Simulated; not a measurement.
Crystal: LaS.

```
La S
1.0
     0.00000    2.92700    2.92700
     2.92700    0.00000    2.92700
     2.92700    2.92700    0.00000
La S
1 1
Direct
  0.00000 0.00000 0.00000
  0.50000 0.50000 0.50000
```

| Item | Value |
| --- | --- |
| Program | unnamed code |
| Task | single point |
| Functional | PBE |
| Potentials or basis | all-electron LAPW, scalar-relativistic |
| Cutoff | 168 eV (chosen from the basis error) |
| Basis error allowed | 0.001 eV/atom |
| k mesh | 8 × 8 × 8 |
| Occupations | fermi-dirac, width 0.05 eV |
| Spin | no spin polarisation |

On this cell: pressure 1.3 GPa; largest force zero by symmetry; band gap on the k mesh none (metal or under the smearing width).

The same run follows on a disturbed copy (atoms moved at random, drawn with an rms of 0.05 Å):

```
CELL_PARAMETERS angstrom
0.00000 2.92700 2.92700
2.92700 0.00000 2.92700
2.92700 2.92700 0.00000
ATOMIC_POSITIONS crystal
La 0.99622 0.01299 0.99032
S 0.51666 0.49436 0.49167
```

Question: What changes?

Answer: The energy (extrapolated to zero smearing) moves by +10.8 meV/atom; pressure 1.5 GPa; largest force 0.525 eV/Å; band gap on the k mesh none (metal or under the smearing width).

Forces in eV/Å, atoms in the order of the input:
```
La  -0.325  0.411  0.034
S    0.325 -0.411 -0.034
```

Stress tensor (GPa, compression positive):
```
 1.51  0.09  0.01
 0.09  1.64 -0.01
 0.01 -0.01  1.31
```

Timing: of two timed runs behind this (PBE single point; inputs of 2 atoms), the shorter took 3.3 s of wall time and the longer 39 s, on 2 threads of Arm Neoverse V2. Launch command: `dft run input.yaml --threads 2 --pin off --max-ram 5120MiB --backend cpu --events-out ev --progress --plain --runs-dir out`. The hosts were shared with other jobs. The program was a development build.
